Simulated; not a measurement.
Space group Pm-3m (No. 221). a = 3.379 Å, b = 3.379 Å, c = 3.379 Å, α = 90.00°, β = 90.00°, γ = 90.00°
```csv
atom,site,symmetry,x,y,z
Sc,1b,m-3m,0.5000,0.5000,0.5000
Al,1a,m-3m,0.0000,0.0000,0.0000
```

Equation of state of this ScAl structure (not necessarily the ground state), with shape and atoms relaxed at each volume where symmetry leaves them free. It has no gap at any of these volumes. The calculation used DFT PBE, scalar-relativistic, plane waves, PAW.

Plane waves to 420 eV, a k mesh through Γ of 12×12×12 on the computed 2-atom cell and Gaussian smearing (0.10 eV); no spin polarisation.

| V (Å³/atom) | E − E(largest V) (meV/atom) | P (GPa) |
| --- | --- | --- |
| 16.977 | 41.85 | 12.59 |
| 17.556 | 3.62 | 8.69 |
| 18.134 | -21.52 | 5.33 |
| 18.713 | -35.31 | 2.43 |
| 19.292 | -39.47 | 0.00 |
| 19.871 | -35.51 | -2.12 |
| 20.449 | -24.31 | -3.97 |
| 21.221 | 0.00 | -5.97 |

Problem. Fit a third-order Birch–Murnaghan equation to E(V).

Solution. V0 = 19.28 Å³/atom, B0 = 76 GPa, B0' = 4.1.

Timing: 8 of the runs behind this (inputs of 2 atoms) needed 2 to 4.8 s of wall time each (median 2.1 s), on 1 to 2 threads of AMD EPYC 7R43 (Zen 3) or Intel Xeon Platinum 8259CL (Skylake/Cascade Lake). The hosts were shared, so the times are rough. The program was a development build.
